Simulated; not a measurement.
# MgTe (P6_3/mmc): reference runs

Reference runs on MgTe: the cell as given.

Everything below comes from runs of the program. Logs are shortened: lines on timing, memory, paths and dates and some standing lists are left out, and cuts for length are marked.

### Step 1. Starting point

The structure is hexagonal, space group P6_3/mmc (No. 194). Conventional cell: a = 4.214 Å, b = 4.214 Å, c = 6.862 Å, α = 90.00°, β = 90.00°, γ = 120.00°. Te (site symmetry -6m2) has 6 Mg at 2.98 Å as nearest neighbours. Around Mg (site symmetry -3m) lie 6 Te at 2.98 Å.

The cell comes from a database or a generator and needn't be the stable form of this composition.

### Step 2. Single point, PBE

Input file input.yaml:

```yaml
crystal:
  lattice:
    - [4.2142942202, 0.0, 0.0]
    - [-2.1071471101, 3.6496858537, 0.0]
    - [0.0, 0.0, 6.86211178]
  atoms:
    - { symbol: Te, position: [0.6666666667, 0.3333333333, 0.75] }
    - { symbol: Te, position: [0.3333333333, 0.6666666667, 0.25] }
    - { symbol: Mg, position: [0.0, 0.0, 0.0] }
    - { symbol: Mg, position: [0.0, 0.0, 0.5] }
kpoints:
  mp_grid: { grid: [7, 7, 4] }
scf:
  occupations: { method: fermi_dirac, width: 0.05 }
hamiltonian:
  xc: pbe
  pseudopotentials: { kind: all_electron, lapw: { basis_error: 0.001 } }
output:
  forces: true
  stress: true
  eigenvalues: true
  populations: true
```

Potentials or basis: all-electron LAPW, scalar-relativistic.

Started as:

```sh
> dft run input.yaml --threads 2 --pin off --max-ram 6144MiB --backend cpu --events-out ev --progress --plain --runs-dir out
```

Standard output:

```text
Warning: RAYON_NUM_THREADS=2 ignored (pool sized by the plan → 2); use --threads N
Te: projections on atomic orbitals take those of the free atom 1s2 2s2 2p6 3s2 3p6 3d10 4s2 4p6 4d10 5s2 5p4, of charge +0.00 (hamiltonian.pseudopotentials.projection_atoms)
Mg: projections on atomic orbitals take those of the free atom 1s2 2s2 2p6 3s2, of charge +0.00 (hamiltonian.pseudopotentials.projection_atoms)
LAPW: plane waves up to 6.626 Å⁻¹, error target 1.0e-3 eV per atom; small_component_spin mean_spin; Mg in spheres of 1.362 Å, 10 of its electrons in bands, Dirac shells []; Te in spheres of 1.615 Å, 24 of its electrons in bands, Dirac shells [] (how accurate: hamiltonian.pseudopotentials.lapw.basis_error, Limitations)
Engine: dft, aarch64-unknown-linux-gnu
Pseudopotentials: kind: all_electron
Pseudopotential: Te, LAPW, valence charge 24, lapw/all_electron/scalar/gaussian/Te, Koelling and Harmon's equation, gaussian nucleus
Pseudopotential: Mg, LAPW, valence charge 10, lapw/all_electron/scalar/gaussian/Mg, Koelling and Harmon's equation, gaussian nucleus
Functional definition: PBE
  parameter kappa = 0.804
  parameter beta = 0.06672455060314922
  exchange = pbe_x(kappa = kappa, mu = beta*pi^2/3)
  correlation = pbe_c(beta = beta)
Crystal: 4 atoms, lattice volume = 105.545 Å³
Basis set: ecut = 167.28206358475873 eV, 537 PW (Γ), exchange–correlation at level 2
Bands: 41, of which v1, the nominal top of the filled ones, is band 34 counted from 1 (33 counted from 0)
Symmetry: 24 space group operations
Space group: P63/mmc (ITA 194), of the structure as read, at distance tolerance 4.7e-5 Å
k-points: 24 of 196
Non-local potential: Te, projectors of the file, none
Non-local potential: Mg, projectors of the file, none
Initial density: superposition of atomic densities (chi_scale 0.1, normalization cell, long waves kept (reshape's long-wave potential 0.00 eV rms))
Initial wavefunctions: plane waves of lowest kinetic energy (no species holds an atomic orbital)
Functional: x = pbe(κ = 0.804, μ = 0.2195149727645171), c = pbe(β = 0.06672455060314922)
iter 1 solved again at ethr=1.47e-3 eV; its pass at ethr=1.00e-1 eV (dr2=1.00e0 eV) is discarded
SCF iter   1: F=—  HF=-380675.191697 eV  |F-HF|=—  |Δ(HF+E_count)|=         —  Δρ=2.14e-2  dr2=1.00e0  ethr=1.47e-3  ⟨swp⟩=2.0  Hψ=6468  notcnv=0
preconditioner: auto → Resta (q_TF=auto, 2.536 Å⁻¹)  ε∞=3.4  [insulator: Δε(μ)=1.636 eV  Ē_g=9.419 eV  σ=0.050 eV  W_gap=1.00  n_scr=34 (ndim 8)  ℏωp=14.5 eV  f_vac=0.002  D(μ)=0.00/eV (n_scr^D=0)  ε∞_Penn≈3.4]
SCF iter   2: F=—  HF=-380674.896254 eV  |F-HF|=—  |Δ(HF+E_count)|=   2.95e-1  Δρ=1.19e-2  dr2=3.11e-1  ethr=1.47e-3  ⟨swp⟩=2.0  Hψ=3000  notcnv=0
SCF iter   3: F=—  HF=-380674.835705 eV  |F-HF|=—  |Δ(HF+E_count)|=   6.05e-2  Δρ=3.93e-3  dr2=3.59e-2  ethr=4.58e-4  ⟨swp⟩=2.0  Hψ=2994  notcnv=0
iter 4 solved again at ethr=6.79e-7 eV; its pass at ethr=5.29e-5 eV (dr2=4.62e-4 eV) is discarded
SCF iter   4: F=—  HF=-380674.838073 eV  |F-HF|=—  |Δ(HF+E_count)|=         —  Δρ=6.46e-4  dr2=4.62e-4  ethr=6.79e-7  ⟨swp⟩=2.0  Hψ=4853  notcnv=0
the basis was enlarged: its passes take 51.7 KiB over the memory plan, 2 of 2 planned eigensolver slots
SCF iter   5: F=—  HF=-380674.836231 eV  |F-HF|=—  |Δ(HF+E_count)|=   1.84e-3  Δρ=2.11e-4  dr2=6.62e-5  ethr=6.79e-7  ⟨swp⟩=3.0  Hψ=2967  notcnv=0
SCF iter   6: F=—  HF=-380674.836238 eV  |F-HF|=—  |Δ(HF+E_count)|=   6.59e-6  Δρ=8.09e-5  dr2=8.60e-6  ethr=9.73e-8  ⟨swp⟩=2.1  Hψ=2835  notcnv=0
SCF iter   7: F=—  HF=-380674.836241 eV  |F-HF|=—  |Δ(HF+E_count)|=   3.65e-6  Δρ=2.89e-5  dr2=1.29e-6  ethr=1.26e-8  ⟨swp⟩=3.0  Hψ=2920  notcnv=0
SCF iter   8: F=-380674.836243 eV  HF=-380674.836243 eV  |F-HF|=4.23e-8  |Δ(HF+E_count)|=   1.32e-6  Δρ=5.08e-6  dr2=4.83e-8  ethr=1.90e-9  ⟨swp⟩=3.0  Hψ=3022  notcnv=0
SCF 1 converged in 8 iterations: F = -380674.836243 eV  dr2 = 4.83e-8
the search or the solves at the SCF's close seem to have found levels that the self-consistency loop had missed (the run counts 1). By its estimate they hold under 1e-12 electrons; where the run keeps them, the occupations were computed again with them
SCF converged after 8 iterations
Free energy (F): -380674.836243 eV
Harris-Foulkes:  -380674.836243 eV  (|F-HF|=4.23e-8)
Internal energy: -380674.836242 eV  (E = F + TS)
E sigma→0 (E₀):  -380674.836242 eV
Entropy (-TS):   -0.000001 eV (-0.000 meV/atom)
Fermi energy:    9.352730 eV
--- Per-component energies (eV) ---
  E_band       = -2936.453583
  E_kinetic    = 401431.143050
  E_xc         = -10480.118551
  E_electrostatic = -771625.860740  (all electrons and nuclei)
  E_smearing   = -0.000001  (= −TS)
  E_closure    = 0.000000  (closes the sum)
  E_atoms      = -380662.250435  (free atoms, spherical and without spin; not in F)
  Σ components = -380674.836243   (vs F -380674.836243, Δ=0.00e0)
  Basis errors (estimates in eV, not in F): energy 3.8e-4 per atom: plane waves 3.3e-4 (1.8e-4 summed), levels above the bands 4.0e-52, relativity 1.1e-8, radial functions 4.5e-5, core shells 1.8e-10; eigenvalues (radial functions only) 1.9e-6; not estimated: angular momenta, meshes, grids; target (lapw.basis_error) 1.0e-3; muffin-tin radii Mg 1.362 Å, Te 1.615 Å
--- Forces (eV/Å), atoms counted from 1 ---
  atom   1  Te     0.00000000     0.00000000     0.00000000
  atom   2  Te     0.00000000    -0.00000000    -0.00000000
  atom   3  Mg     0.00000000    -0.00000000     0.00000000
  atom   4  Mg     0.00000000     0.00000000     0.00000000
  max |Σ_I F_I| component: 3.47e-18 eV/Å
--- Stress (GPa, compression-positive) ---
        0.575560      -0.000000      -0.000000
       -0.000000       0.575560       0.000000
       -0.000000       0.000000       0.479245
  P = ⅓ Tr σ = 0.5435 GPa (5.435 kbar)
--- Band table (eV; the first three rows and the last of 24) ---
  k-point 0: bands = ["-149.5600", "-149.5600", "-99.5995", "-99.5995", "-99.5989", "-99.5989", "-99.5989", "-99.5989", "-67.2392", "-67.2389", "-33.9949", "-33.9944", "-33.9944", "-33.9938", "-33.9938", "-33.9878", "-26.9432", "-26.9432", "-26.9414", "-26.9414", "-26.9385", "-26.9385", "-26.9385", "-26.9385", "-26.9357", "-26.9349", "-2.6161", "-1.4915", "3.9939", "8.2752", "8.2752", "8.6978", "8.6978", "8.8468", "10.7090", "11.8218", "13.9922", "14.1956", "14.1956", "15.2627", "15.2627"]
  k-point 1: bands = ["-149.5600", "-149.5600", "-99.5995", "-99.5995", "-99.5989", "-99.5989", "-99.5989", "-99.5989", "-67.2391", "-67.2389", "-33.9943", "-33.9943", "-33.9939", "-33.9939", "-33.9938", "-33.9888", "-26.9430", "-26.9430", "-26.9417", "-26.9417", "-26.9385", "-26.9385", "-26.9384", "-26.9384", "-26.9356", "-26.9350", "-2.4877", "-1.7080", "4.5273", "7.6214", "8.3405", "8.3405", "8.6413", "8.6413", "11.3963", "11.8541", "13.9296", "13.9296", "14.3454", "14.3454", "14.5241"]
  k-point 2: bands = ["-149.5600", "-149.5600", "-99.5995", "-99.5995", "-99.5989", "-99.5989", "-99.5989", "-99.5989", "-67.2390", "-67.2390", "-33.9941", "-33.9941", "-33.9941", "-33.9941", "-33.9913", "-33.9913", "-26.9423", "-26.9423", "-26.9423", "-26.9423", "-26.9385", "-26.9385", "-26.9385", "-26.9385", "-26.9353", "-26.9353", "-2.1387", "-2.1387", "5.8797", "5.8797", "8.4952", "8.4952", "8.4952", "8.4952", "11.8200", "11.8200", "13.8663", "13.8663", "13.8663", "13.8663", "15.1757"]
  k-point 23: bands = ["-149.5600", "-149.5600", "-99.5995", "-99.5995", "-99.5989", "-99.5989", "-99.5989", "-99.5989", "-67.2390", "-67.2390", "-33.9947", "-33.9947", "-33.9945", "-33.9945", "-33.9913", "-33.9913", "-26.9429", "-26.9429", "-26.9427", "-26.9427", "-26.9376", "-26.9376", "-26.9370", "-26.9370", "-26.9340", "-26.9340", "-1.2566", "-1.2566", "4.7882", "4.7882", "5.6212", "5.6212", "8.0740", "8.0740", "11.9466", "11.9466", "12.8045", "12.8045", "14.8726", "14.8726", "16.0249"]
--- Löwdin populations: 4 sites ---
  site symbol       q [e]
     0     Te     53.1460
     1     Te     53.1460
     2     Mg     10.6537
     3     Mg     10.6537
  spilling = 0.003129 (of n_electrons = 128.000000)
```

It took 7.7 s on 2 threads of Arm Neoverse V2, shared host; peak memory 0.34 GiB.

Results:

```yaml
Free_energy: -380674.8362 eV
Pressure: 0.5 GPa
Band_gap_on_the_k_mesh: 1.06 eV, indirect (least direct gap 1.86 eV)
Loewdin_charges: Te -1.15; Mg +1.35 e
```

Stress tensor (GPa, compression positive):
```
0.58 0.00 0.00
0.00 0.58 0.00
0.00 0.00 0.48
```

Caveat: the atomic charges don't sum to the cell's charge; spin-orbit coupling is left out, which moves the levels of the heavy elements; an odd mesh through Γ misses points on the zone boundary, where band edges often lie.
